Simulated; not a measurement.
What does this script print? It uses the program's Python interface.

The script, `xc_sns.py`:
```python
"""One structure of SnS under several functionals."""

import warnings

import dft

warnings.simplefilter("ignore", dft.DeckWarning)

sns = (
    dft.Lattice.from_parameters(4.148, 11.48, 4.177, alpha=90, beta=90, gamma=90)
    .space_group(63, hermann_mauguin="Cmcm")
    .atom("Sn", (0.5, 0.62, 0.25))
    .atom("S", (0.5, 0.849, 0.25))
    .primitive()
)

calculation = sns.calculation()
calculation = calculation.kpoints(6, 6, 6)
calculation = calculation.occupations(dft.OccupationsMethod.FIXED)
calculation = calculation.band_table()

rows = []
for value in ["pbesol", "lda", "blyp"]:
    r = calculation.functional(value).run().report
    rows.append((value, r["free_energy_ev"] / len(r["lattice"]["sites"]), r["n_iterations"], r["gap_by_band_count_ev"], r["n_kpoints"]))

print("  functional   F/atom (eV)    iterations  gap by band count (eV)      k-points")
for row in rows:
    print(f"{str(row[0]):>12s}  {row[1]:12.5f}  {row[2]:12d}  {row[3]:22.3f}  {row[4]:12d}")
```

`python xc_sns.py` gives:
```text
  functional   F/atom (eV)    iterations  gap by band count (eV)      k-points
      pbesol   -3417.78157             6                   0.605            52
         lda   -3374.95242             6                   0.584            52
        blyp   -3474.01193             7                   0.759            52
```

Caveats:
- Semilocal gaps usually lie well under measured ones.
- Of the deposited cell: it was measured well above room temperature.
- This is a high-temperature or high-pressure form, not the ambient phase.
- The starting cell is as deposited in a crystallographic database; the results hold for this polymorph, which needn't be the stable one.
- Gaps and levels are Kohn-Sham values on a finite set of k-points, without spin-orbit coupling.
- Total energies of different functionals can't be compared; pressures, moments and gaps at this one structure can.
- Hardware and time: 18 s on 1 thread of Arm Neoverse V2, on a shared host, peak memory 0.46 GiB.
